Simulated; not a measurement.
## Two inputs for Na2CO3

Cell: a Materials Project structure (computed, not necessarily an observed phase), atoms as given.

Space group C2/m (No. 12); a = 9.1771, b = 5.2854, c = 6.2852 Å, β = 95.69°.

```
site  Wyckoff  site symmetry       x       y       z
 Na1       2a            2/m  0.0000  0.0000  0.0000
 Na2       2c            2/m  0.0000  0.0000  0.5000
 Na3       4i              m  0.3262  0.0000  0.2287
   C       4i              m  0.3303  0.0000  0.7548
  O7       8j              1  0.3989  0.7866  0.7396
 O11       4i              m  0.1925  0.0000  0.7883
```

One atom of each set is listed; the run and its k-mesh use a cell of 12 atoms with edges of 5.30, 5.30, 6.29 Å.

Reference run. Computed with an electronic-structure code: DFT, PBE, plane waves and PAW, scalar-relativistic, 420 eV cutoff, Γ-centred 5×5×4 k-points, Fermi–Dirac smearing 0.02 eV.

(1) The input is changed as follows: `hamiltonian.xc`: pbe → rpbe; `hamiltonian.dispersion`: not typed → d3bjatm; `basis.ecutwfc`: not typed → 400 eV. What happens to V_zz (10²¹ V/m²) and η?

## Answers

(1) 

```tsv
site	V_zz reference	η reference	V_zz changed	η changed
Na1	-0.36	0.49	-0.40	0.50
Na2	-0.46	0.21	-0.51	0.15
Na3	1.62	0.08	1.67	0.08
C	2.66	0.03	2.65	0.03
O7	-11.78	1.00	11.87	0.99
O11	11.78	0.99	11.89	0.98
```

The largest change of V_zz along a kept axis is on O11, from 11.78 to 11.89. In per cent, |V_zz| changes by +3 on Na, -1 on C, +1 on O (all sites that start above 0.5, bar those whose gradient vanishes or changes sign or whose main axis turns by over 40°). On O7 the largest principal value lies along another axis in the second run, so the two V_zz can't be compared directly. The dispersion term itself leaves the density as it is. Its pressure is -7 GPa, against -1 GPa in the reference run. SCF iterations: 7 and 8. New warnings: cutoff below recommended. In the changed run the cutoff of 400 eV lies below the one recommended for these PAW files, so its values aren't converged ones.

On the reference run: The largest force is 0.3 eV/Å, so the atoms aren't at the calculated equilibrium and relaxing them would move these values.

Time and hardware: of two timed runs behind this (inputs of 12 atoms), the shorter took 17 s of wall time and the longer 18 s, on one thread of Intel Xeon Platinum 8375C (Ice Lake). Launch command: `dft run input.yaml --threads 1 --pin off --max-ram 2560MiB --backend cpu --events-out ev --progress --plain --runs-dir out`. The hosts were shared, so the times are rough. The program was a development build.
